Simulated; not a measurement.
Starting structure, (001) slab as cut from the bulk (SiO2, P3_221 (No. 154), (0 0 1) face):

```yaml
crystal:
  lattice:
    - [4.92073, 0.00000, 0.00000]
    - [-2.46037, 4.26148, 0.00000]
    - [0.00000, 0.00000, 29.96847]
  atoms:
    - { symbol: O, position: [0.85597, 0.58679, 0.25026] }
    - { symbol: Si, position: [0.00000, 0.46886, 0.28921] }
    - { symbol: O, position: [0.73082, 0.14403, 0.31049] }
    - { symbol: O, position: [0.14403, 0.73082, 0.32815] }
    - { symbol: Si, position: [0.46886, 0.00000, 0.34943] }
    - { symbol: O, position: [0.41321, 0.26918, 0.37072] }
    - { symbol: O, position: [0.58679, 0.85597, 0.38838] }
    - { symbol: Si, position: [0.53114, 0.53114, 0.40966] }
    - { symbol: O, position: [0.85597, 0.58679, 0.43094] }
    - { symbol: O, position: [0.26918, 0.41321, 0.44861] }
    - { symbol: Si, position: [0.00000, 0.46886, 0.46989] }
    - { symbol: O, position: [0.73082, 0.14403, 0.49117] }
    - { symbol: O, position: [0.14403, 0.73082, 0.50883] }
    - { symbol: Si, position: [0.46886, 0.00000, 0.53011] }
    - { symbol: O, position: [0.41321, 0.26918, 0.55139] }
    - { symbol: O, position: [0.58679, 0.85597, 0.56906] }
    - { symbol: Si, position: [0.53114, 0.53114, 0.59034] }
    - { symbol: O, position: [0.85597, 0.58679, 0.61162] }
    - { symbol: O, position: [0.26918, 0.41321, 0.62928] }
    - { symbol: Si, position: [0.00000, 0.46886, 0.65057] }
    - { symbol: O, position: [0.73082, 0.14403, 0.67185] }
    - { symbol: O, position: [0.14403, 0.73082, 0.68951] }
    - { symbol: Si, position: [0.46886, 0.00000, 0.71079] }
    - { symbol: O, position: [0.58679, 0.85597, 0.74974] }
```

Method: DFT r2SCAN, scalar-relativistic, plane waves, PAW. Cutoff 500 eV; k points 6×6×1 on the computed 24-atom cell (Γ-centred); Gaussian smearing, width 0.05 eV; no spin polarisation. A dipole correction removes the field between periodic images along c.

All atoms are free. The cell is fixed. Force threshold 0.02 eV/Å.

```csv
step,E − E_final (eV),largest force (eV/Å)
1,3.237,5.507
2,2.077,4.062
3,1.092,1.554
4,0.807,0.948
5,0.723,0.468
6,0.674,0.264
7,0.644,0.114
8,0.632,0.193
9,0.596,0.284
10,0.634,1.104
11,0.565,0.166
12,0.536,0.163
13,0.505,0.629
14,0.392,0.175
15,0.354,0.261
16,0.295,0.181
17,0.283,0.183
18,0.260,0.088
19,0.254,0.027
20,0.253,0.071
21,0.232,0.083
22,0.225,0.134
23,0.227,0.296
24,0.210,0.131
25,0.198,0.129
26,0.212,0.829
27,0.181,0.092
28,0.163,0.125
29,0.139,0.193
30,0.100,0.238
```

Question: What is the final structure?

Answer:
```xyz
24
Lattice="4.9207 0.0000 0.0000 -2.4604 4.2615 0.0000 0.0000 0.0000 29.9685" Properties=species:S:1:pos:R:3 pbc="T T T"
O     1.7173    2.6146    8.1722
Si   -1.9441    2.4692    8.9933
O     3.4428    1.1489    9.8036
O    -0.9207    3.6193    9.3918
Si    2.5687   -0.0417   10.4666
O     1.6922    0.5941   11.6833
O     1.1080    3.1092   11.1020
Si    1.1539    1.9909   12.2823
O     2.1427    2.5116   13.4511
O    -0.3193    1.7828   12.9014
Si   -1.3133    2.2689   14.0811
O     3.5533    1.1384   15.2341
O    -0.7907    3.6464   14.7343
Si    2.6216   -0.0029   15.8874
O     1.7036    0.6148   17.0671
O     1.1038    3.1114   16.5172
Si    1.1473    1.9947   17.6861
O     2.1388    2.5142   18.8662
O    -0.3315    1.7625   18.2851
Si   -1.3204    2.2040   19.5017
O     3.5947    1.0126   20.5767
O    -0.7263    3.5561   20.1648
Si    3.1105   -0.4487   20.9752
O     1.4057    2.7952   21.7968
```

Cost: 1 run of about 77 core-minutes, on Intel Xeon 6975P-C (Granite Rapids) (shared hosts).